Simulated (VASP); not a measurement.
Input of a VASP 6.6.1 run:

Contents of INCAR:

```
  PREC = Accurate
  ENCUT = 600
  EDIFF = 1E-6
  ISMEAR = -1
  SIGMA = 0.05
  LREAL = False
  LASPH = True
  NELM = 100
  ALGO = Fast
  ISIF = 3
  LWAVE = False
  LCHARG = False
  GGA = B5
  ALDAX = 1.0
  AGGAX = 1.0
  AGGAC = 1.0
  ALDAC = 0.0
  IVDW = 13
  VDW_S6 = 1.0
  VDW_S8 = 2.34076671
  VDW_A1 = 0.44488865
  VDW_A2 = 4.0933009
  IBRION = 2
  NSW = 60
  EDIFFG = -0.01
```

Contents of KPOINTS:

```
Automatic mesh
0
Gamma
  8 8 8
```

File POSCAR:

```
HgS
1.0
    0.0000000000      2.9258500000      2.9258500000
    2.9258500000      0.0000000000      2.9258500000
    2.9258500000      2.9258500000      0.0000000000
Hg S
1 1
Direct
    0.0000000000      0.0000000000      0.0000000000
    0.7500000000      0.7500000000      0.7500000000
```

Potentials or basis: VASP PAW PBE potentials, release 64 (Hg, S).

The run is started by

```sh
$ cat potpaw_PBE.64/Hg/POTCAR potpaw_PBE.64/S/POTCAR > POTCAR
$ mpirun -np 1 vasp_std > vasp.out
```

Problem. Estimate the band gap on the k mesh.

Solution. None (metal or under the smearing width).

Problem. Estimate the dispersion energy per atom.

Solution. -0.575 eV.

Problem. What does it give for the space group after relaxing (to 0.05 Å)?

Solution. F-43m (No. 216).

Final structure:
```cif
data_structure
_symmetry_space_group_name_H-M 'P 1'
_symmetry_Int_Tables_number 1
_cell_length_a 4.2380
_cell_length_b 4.2380
_cell_length_c 4.2380
_cell_angle_alpha 60.000
_cell_angle_beta 60.000
_cell_angle_gamma 60.000
_cell_volume 53.82
loop_
_atom_site_label
_atom_site_type_symbol
_atom_site_fract_x
_atom_site_fract_y
_atom_site_fract_z
_atom_site_occupancy
Hg1 Hg 0.00000 0.00000 0.00000 1
S1 S 0.75000 0.75000 0.75000 1
```

 The run has no spin-orbit coupling, so splittings on Hg are missing.

The BLYP+D4 cell relaxation behind this (2 atoms in its input) took 3.1 min of wall time on one MPI rank of AMD EPYC 7R43 (Zen 3). The host was shared with other jobs.
